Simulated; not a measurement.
# Zn: the effect of functional

Zn:

```
Zn
1.0
     2.68768    0.00000    0.00000
    -1.34384    2.32760    0.00000
     0.00000    0.00000    4.99889
Zn
2
Direct
  0.66667 0.33333 0.75000
  0.33333 0.66667 0.25000
```

The cell isn't the ideal one: volume scaled by 1.02.

Alike in all runs:

```yaml
Program: an electronic-structure code
Task: single point
Potentials_or_basis: all-electron LAPW, scalar-relativistic
Cutoff: 260 eV (chosen from the basis error)
Basis_error_allowed: 0.001 eV/atom
k_mesh: 11 × 11 × 6
Occupations: fermi-dirac, width 0.05 eV
Spin: no spin polarisation
```

```tsv
functional	pressure (GPa)
LDA	?
PBEsol	-6.8
r2SCAN	-5.9
```

Question: What does the run with functional LDA give?

Answer: Pressure -10.1 GPa.

Run times: 3 timed runs behind this (inputs of 2 atoms) took 25 to 29 s of wall time each, on one thread of Intel Xeon at 2.5 GHz (Skylake/Cascade Lake). The hosts were shared with other jobs. The program was a development build.
